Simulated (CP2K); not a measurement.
NiO2 under changes of volume

One of the cells (10.348 Å³/atom); the others are scaled copies at fixed shape and fractional positions:

```
Ni O
1.0
     2.81464    0.00000    0.00000
     1.40785    2.43724    0.00000
    -1.39207   -0.80351    4.52531
Ni O
1 2
Direct
  0.00000 0.00000 0.00000
  0.26200 0.26200 0.76900
  0.73800 0.73800 0.23100
```

| Property | Result |
| --- | --- |
| Program | CP2K 2026.2 |
| Functional | PBEsol |
| Potentials or basis | GTH_POTENTIALS Ni GTH-PBE-q18; POTENTIAL_UZH O GTH-PBE-q6; TZVP-MOLOPT-SR-GTH, TZVP-MOLOPT-PBE-GTH basis |
| Density cutoff | 8163 eV |
| k mesh | 11 × 11 × 6 |
| Occupations | fermi-dirac, width 0.05 eV |
| Spin | collinear spin, ferromagnetic start |
| Starting moments | [1.0, 0.0, 0.0] μB |

```csv
volume (Å³/atom),energy over the lowest point (meV/atom),pressure (GPa),largest force (eV/Å)
9.727,0.00,-5.6,1.319
9.934,9.83,-9.6,1.546
10.141,24.47,-13.1,1.755
10.348,43.38,-16.1,1.946
10.555,?,?,?
10.762,92.01,-21.3,2.281
10.969,120.74,-23.4,2.495
```

**Question.** What does the run at 10.555 Å³/atom give?

**Answer.** Energy over the lowest point 66.04 meV/atom; pressure -18.9 GPa; largest force 2.121 eV/Å.

Worked out: A Birch-Murnaghan fit of order 3 (a polynomial in V^(-2/3)) to the other rows has its minimum at 9.48 Å³/atom, just outside them, with B0 = V·E''(V) = 230 GPa and B' = 5.0 at fixed shape and positions, which overstates the stiffness. It gives 66.06 meV/atom at 10.555 Å³/atom, against the run's 66.04, and -dE/dV = -18.9 GPa, against -18.9.

Energies are extrapolated to zero smearing.

Caveats: the potentials were made for another functional, which shifts forces and pressure; the basis of atomic orbitals isn't converged, which shifts pressures, moduli and gaps.

Timing: 7 timed runs behind this (PBEsol single point; inputs of 3 atoms) needed 1.9 to 4.3 min of wall time each (median 2 min), on one thread of Arm Neoverse V1. Launch command: `OMP_NUM_THREADS=1 cp2k.psmp -i nio2_eos.inp -o nio2_eos.out`. The hosts were shared with other jobs.
